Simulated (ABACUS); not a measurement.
**LaP: equation of state with PBE**

Crystal: LaP.

```xyz
2
Lattice="0.0000 3.0125 3.0125 3.0125 0.0000 3.0125 3.0125 3.0125 0.0000" Properties=species:S:1:pos:R:3 pbc="T T T"
La    0.0000    0.0000    0.0000
P     3.0125    3.0125    3.0125
```

| Item | Value |
| --- | --- |
| Program | ABACUS 3.10.1 |
| Task | equation of state |
| Functional | PBE |
| Potentials or basis | PseudoDojo NC SR 0.4.1 PBE standard |
| Cutoff | 1510 eV |
| Density cutoff | 6041 eV |
| Basis | DZP LCAO (the cutoffs set its grid) |
| k mesh | 8 × 8 × 8 |
| Occupations | fermi-dirac, width 0.05 eV |
| Spin | no spin polarisation |

| Item | Value |
| --- | --- |
| Equilibrium volume | 27.92 Å³/atom |
| Bulk modulus | 73 GPa |
| Pressure derivative of the bulk modulus | 3.6 |

Energy against volume, from the lowest point:
```csv
volume (Å³/atom),energy (meV/atom)
25.699,45.84
26.245,25.26
26.792,11.13
27.339,2.87
27.886,0.00
28.432,2.04
28.979,8.55
```

All runs of the series together: 29 s on 4 threads of INTEL(R) XEON(R) PLATINUM 8581C CPU @ 2.30GHz (Emerald Rapids), with other jobs on the host.

Caveat: the atomic orbitals were generated for these runs and aren't a published set; the basis of atomic orbitals isn't converged, which shifts pressures, moduli and gaps. Zero-point motion and thermal expansion aren't in these numbers.
